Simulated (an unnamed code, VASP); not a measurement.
# Cross-check of Sn16Te5Se11 (SnSe0.7Te0.3, orthorhombic SnSe-type solid solution) between VASP and the unnamed code, part 2 of 2

Aim: how closely do two programs agree when they are given the same cell, functional and k mesh? The cell is invented: As first built, before any earlier steps moved the atoms or strained the cell (in the runner's words): 1x2x2 conventional cells of the SnSe type (32 atoms: 11 Se, 16 Sn, 5 Te); Se/Te share their sites, the best of 600 random draws by like-pair counts in two shells; start lattice of SnSe; atoms moved at random by 0.02 A. It may not be a known or stable phase. Of the first pair: The structure shown is the start of the unnamed-code relaxation below; VASP solves that cell, so the two are compared at the walk's first step.

VASP 6.6.1 and the unnamed code.

So far. Step 3 (VASP: single point, PBE, start cell, pair 1): The run ends at a pressure of 6.64 GPa, with forces up to 2.1 eV/Å.

### 4. Comparison

Known differences besides the potentials themselves: the data sets hold 480 valence electrons in the unnamed code (on its default PAW (the set named soft_2) files) and 320 in VASP; the cutoff is 420 eV in the unnamed code and 400 eV in VASP (PREC = Accurate, projectors in real space). Total energies have different zeros and are not compared.

Forces on 7 of the 32 atoms, those with the largest forces and the largest differences (eV/Å; atoms numbered as in POSCAR):

```csv
atom,"unnamed code x, y, z","VASP x, y, z"
Sn15,"1.573, 0.016, -0.417","1.597, 0.017, -0.407"
Sn18,"-1.429, -0.655, 0.454","-1.450, -0.657, 0.466"
Sn19,"0.398, 0.028, 1.576","0.415, 0.029, 1.596"
Sn25,"2.076, -0.035, 0.264","2.104, -0.035, 0.256"
Sn26,"-1.889, 0.680, 0.444","-1.914, 0.685, 0.455"
Te31,"1.451, 0.109, -0.983","1.464, 0.109, -1.001"
Te32,"-1.718, -0.137, 0.685","-1.729, -0.138, 0.700"
```

The forces differ by 12 meV/Å r.m.s., which is 1.8 % of the r.m.s. force of 0.662 eV/Å (both taken over all components).

### 5. The unnamed code: relaxation, PBE

This run makes the geometry at which the two programs are then compared. The cell compared in this pair holds 953.76 Å³, against 845.09 Å³ for the pair before.

The structure compared here is the end of the unnamed-code relaxation.

This is the run of step 2 again, met here at its other cell.

### 6. VASP: single point, PBE, relaxed cell, pair 2

The same cell, functional, mesh and smearing now go to VASP, with its own data sets.

Contents of INCAR:

```
SYSTEM = Sn16Te5Se11
PREC = Accurate
ENCUT = 500
EDIFF = 1E-06
NELM = 120
ISMEAR = -1
SIGMA = 0.01
LREAL = Auto
ALGO = Normal
GGA = PE
NBANDS = 188
LORBIT = 11
LWAVE = .FALSE.
LCHARG = .FALSE.
ISIF = 2
ISYM = 0
LASPH = .TRUE.
GGA_COMPAT = .FALSE.
EFERMI = MIDGAP
KPAR = 4
```

Contents of POSCAR:

```
Sn16Te5Se11
1.0
   11.9361400000      0.0001030000      0.0206490000
    0.0000760000      8.5446270000      0.0001220000
    0.0161230000      0.0001290000      9.3515810000
Se Sn Te
11 16 5
Direct
    0.8503900000      0.1231400000      0.2378600000
    0.3569400000      0.1273500000      0.0110100000
    0.1473300000      0.3749000000      0.2588100000
    0.6446100000      0.3749300000      0.9949500000
    0.3572700000      0.1274900000      0.5099500000
    0.1535900000      0.3748600000      0.7592200000
    0.8503700000      0.6267200000      0.2378700000
    0.6383300000      0.8749300000      0.4897600000
    0.3569400000      0.6224200000      0.0110200000
    0.6470400000      0.8749400000      0.9910300000
    0.3572900000      0.6222600000      0.5099800000
    0.1257000000      0.1378700000      0.0495600000
    0.3797600000      0.3749100000      0.3085300000
    0.6199400000      0.1243200000      0.1898800000
    0.8834500000      0.3749600000      0.4323300000
    0.1269400000      0.1384000000      0.5501500000
    0.3831900000      0.3748800000      0.8100900000
    0.6114300000      0.1126400000      0.6956100000
    0.8757500000      0.3749300000      0.9612000000
    0.1257000000      0.6119500000      0.0495100000
    0.3864200000      0.8748900000      0.3173900000
    0.6199000000      0.6254700000      0.1898800000
    0.8717300000      0.8749100000      0.4379500000
    0.1269600000      0.6113100000      0.5501500000
    0.3855700000      0.8748700000      0.8185800000
    0.6114200000      0.6371500000      0.6955800000
    0.8795700000      0.8749100000      0.9604000000
    0.6365200000      0.3749200000      0.4831500000
    0.8581300000      0.1259100000      0.7368100000
    0.1389300000      0.8748800000      0.2635700000
    0.8581400000      0.6239300000      0.7367800000
    0.1412100000      0.8748600000      0.7637200000
```

Contents of KPOINTS:

```
Points of the shifted mesh
8
Reciprocal
 0.2500000000  0.2500000000  0.2500000000 1
 0.2500000000  0.2500000000  0.7500000000 1
 0.2500000000  0.7500000000  0.2500000000 1
 0.2500000000  0.7500000000  0.7500000000 1
 0.7500000000  0.2500000000  0.2500000000 1
 0.7500000000  0.2500000000  0.7500000000 1
 0.7500000000  0.7500000000  0.2500000000 1
 0.7500000000  0.7500000000  0.7500000000 1
```

Potentials, in the order of the species: Se, Sn_d and Te (PBE family, release 64).

Command:

```bash
mpirun -np 4 vasp_std
```

Numbers of over 12 decimals in the logs are rounded to 6 here.

Output:

```text
[banner, memory and clock lines left out]
running    4 mpi-ranks, on    1 nodes
[...]
|                                                                             |
|           W    W    AA    RRRRR   N    N  II  N    N   GGGG   !!!           |
|           W    W   A  A   R    R  NN   N  II  NN   N  G    G  !!!           |
|           W    W  A    A  R    R  N N  N  II  N N  N  G       !!!           |
|           W WW W  AAAAAA  RRRRR   N  N N  II  N  N N  G  GGG   !            |
|           WW  WW  A    A  R   R   N   NN  II  N   NN  G    G                |
|           W    W  A    A  R    R  N    N  II  N    N   GGGG   !!!           |
|                                                                             |
|     Inconsistent Bravais lattice types found for crystalline and            |
|     reciprocal lattice:                                                     |
|                                                                             |
|        Crystalline: simple monoclinic                                       |
[...]
|                                                                             |
|     Suggested SOLUTIONS:                                                    |
|      ) Refine the lattice parameters of your structure,                     |
|      ) and/or try changing SYMPREC.                                         |
|                                                                             |

 LDA part: xc-table for (Slater+PW92), standard interpolation
 POSCAR, INCAR and KPOINTS ok, starting setup
[...]
entering main loop
       N       E                     dE             d eps       ncg     rms          rms(c)
DAV:   1     0.425017682994E+04    0.42502E+04   -0.13033E+05  3008   0.205E+03
DAV:   2     0.770244272725E+03   -0.34799E+04   -0.34144E+04  3008   0.613E+02
DAV:   3    -0.266352734261E+02   -0.79688E+03   -0.75487E+03  3336   0.235E+02
DAV:   4    -0.125008799007E+03   -0.98374E+02   -0.94820E+02  3520   0.745E+01
[...]
DAV:  13    -0.127795239637E+03    0.36782E-04   -0.55416E-05  3880   0.312E-02    0.257E-02
DAV:  14    -0.127795230153E+03    0.94840E-05   -0.59378E-05  3616   0.225E-02    0.853E-03
DAV:  15    -0.127795230503E+03   -0.34954E-06   -0.36585E-06  2584   0.108E-02
   1 F= -.12779523E+03 E0= -.12779523E+03  d E =0.000000E+00
```

From OUTCAR (step 6):

```text
  Total        0.1602451      0.0122133      0.1285047     -0.0031630      0.0009593     -0.0603490
  in kB        0.2691873      0.0205164      0.2158683     -0.0053134      0.0016116     -0.1013771
  external PRESSURE =       0.1685240 kB  Pullay stress =       0.0000000 kB

 POSITION                                       TOTAL-FORCE (eV/Angst)
 -----------------------------------------------------------------------------------
     10.15422      1.05230      2.24194         0.006896     -0.002556     -0.007552
      4.26067      1.08820      0.11035         0.003534     -0.003285      0.010699
      1.76275      3.20343      2.42337        -0.013538      0.000551      0.007236
      7.71023      3.20383      9.31771        -0.002424     -0.000510     -0.009706
      4.27266      1.08946      4.77623         0.005509      0.000419      0.006507
      1.84554      3.20315      7.10312        -0.005785      0.000312      0.002085
     10.15402      5.35521      2.24210         0.005740      0.002228     -0.007613
      7.62716      7.47608      4.59332        -0.008863     -0.000971     -0.010852
      4.26071      5.31838      0.11050         0.003998      0.002657      0.009855
      7.73920      7.47623      9.28116        -0.008699     -0.000612     -0.012287
      4.27293      5.31708      4.77657         0.005782      0.001178      0.006441
      1.50118      1.17807      0.46608        -0.006127     -0.000797     -0.005619
      4.53787      3.20355      2.89313         0.016972      0.000981      0.000486
      7.40276      1.06236      1.78849        -0.019802      0.001243      0.010708
[...]
-----------------------------------------------------------------------------------
    total drift:                                0.009175      0.003309      0.007836

  FREE ENERGIE OF THE ION-ELECTRON SYSTEM (eV)
  ---------------------------------------------------
  free  energy   TOTEN  =      -127.7952305029 eV

  energy  without entropy=     -127.7952305029  energy(sigma->0) =     -127.79523050

[... 1 part as in an earlier step ...]

[... 2 further parts left out ...]
[key lines of the parts left out:]
E-fermi :   5.5422
```

The run ends at a pressure of 0.02 GPa, with forces up to 0.024 eV/Å.

### 7. Differences

What differs besides the data sets and the points named for the pairs above, as far as they apply: the data sets hold 480 valence electrons in the unnamed code (on its default PAW (the set named soft_2) files) and 320 in VASP; the cutoff is 420 eV in the unnamed code and 500 eV in VASP (PREC = Accurate, projectors in real space); the unnamed code's pressure holds a Pulay correction, VASP's none. Total energies have different zeros and are not compared.

The two programs side by side:

```csv
quantity,unnamed code,VASP,difference
pressure (GPa),0.00,0.02,-0.02
gap on the k mesh (eV),1.467,1.458,+0.009
```

The largest component of a force difference here is 21 meV/Å. A gap on the mesh is an upper bound, since the band edges may lie between its points.

### 8. Results

```yaml
r_m_s_force_difference_single_point_pbe_start_cell_pair_1: 1.8 % of the r.m.s. force
difference_in_gap_on_the_k_mesh_single_point_pbe_relaxed_cell_pair_2: 0.0089 eV
r_m_s_force_difference_single_point_pbe_relaxed_cell_pair_2: 8.4 meV/Å
```

What this shows: The r.m.s. force difference is 8.4 meV/Å (single point, PBE, relaxed cell, pair 2), within the 12 meV/Å picked in this series as the mark of a large difference. The data sets hold unlike numbers of valence electrons (480 in the unnamed code and 320 in VASP), so part of the differences may come from the potentials. How closely two codes agree says nothing of how well the functional describes the real material.

[Lines on the potential files, build, host, timing and source positions are cut from VASP's logs without a mark.]

[Logs are printed without paths, hosts, clocks, repeated set-up lines and the standing remarks that a program may print on its own settings, such as how far it seeks lower states.]

[Hosts, paths, dates, database ids (printed as entryN), source tags and the programs' standing remarks are cut or masked in the printed files.]

[VASP runs that did not converge can be left out without a line of their own.]
